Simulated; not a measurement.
# Bands of CdCl2

```
CELL_PARAMETERS angstrom
1.92673 1.11240 5.81921
-1.92673 1.11240 5.81921
0.00000 -2.22479 5.81921
ATOMIC_POSITIONS crystal
Cd 0.00000 0.00000 0.00000
Cl 0.75000 0.75000 0.75000
Cl 0.25000 0.25000 0.25000
```

Atom numbers follow the list: Cd1, Cl2, Cl3.

The conventional cell has a = 3.853 Å, b = 3.853 Å, c = 17.458 Å, α = 90.00°, β = 90.00°, γ = 120.00°. Cd (atom 1) is surrounded by 6 Cl at 2.66 Å. Cl (atom 2) has 3 Cd at 2.66 Å as nearest neighbours.

The cell is COD entry 1011332, as deposited and not checked against the literature; nothing was relaxed. It is an old determination, and later ones may differ.

Method: DFT, PBEsol, all-electron LAPW, scalar-relativistic.

The runs use a Γ-centred 8×8×8 k mesh, Fermi–Dirac smearing of 0.02 eV, basis error target 1 meV/atom, no spin polarisation.

Points in fractions of the reciprocal vectors of this cell: Γ (0, 0, 0), T (0.5, 0.5, 0.5), H2 (0.809, 0.191, 0.5), H0 (0.5, -0.191, 0.191), L (0.5, 0, 0), S0 (0.346, -0.346, 0), S2 (0.654, 0, 0.346), F (0.5, 0, 0.5). The path runs Γ–T–H2–H0–L–Γ–S0–S2–F. Energies are in eV from the top of the valence band; (×n) counts levels within 4 meV of each other, which need not be degenerate by symmetry.

Problem. List the levels at T between -14 and 8 eV.

Solution. -13.55, -13.23, -6.53 (×2), -6.33, -6.13 (×2), -2.51, -1.39, -0.78 (×2), -0.10 (×2), 4.43, 6.03.

Problem. List the levels at H0 between -14 and 8 eV.

Solution. -13.10, -13.10, -6.29, -6.26, -6.13, -6.11, -6.08, -3.40, -2.44, -2.04, -1.68, -0.49, -0.35, 5.04, 7.85.

Problem. List the levels at F between -14 and 8 eV.

Solution. -13.15, -13.11, -6.43, -6.40, -6.13, -6.01, -5.96, -3.50, -2.94, -1.64, -1.17, -0.10, 0.00, 4.26, 6.37.

Problem. What is the band gap?

Solution. 3.26 eV, indirect from F (0.5, 0, 0.5) to Γ.

Timing: the run behind this (3 atoms in its input) needed 27 s of wall time on one thread of Intel Xeon 6975P-C (Granite Rapids), with a peak memory of 0.51 GiB. The command was `dft run input.yaml --threads 1 --pin off --max-ram 4096MiB --backend cpu --events-out ev --progress --plain --runs-dir out`. The host was shared, and the program was a development build.
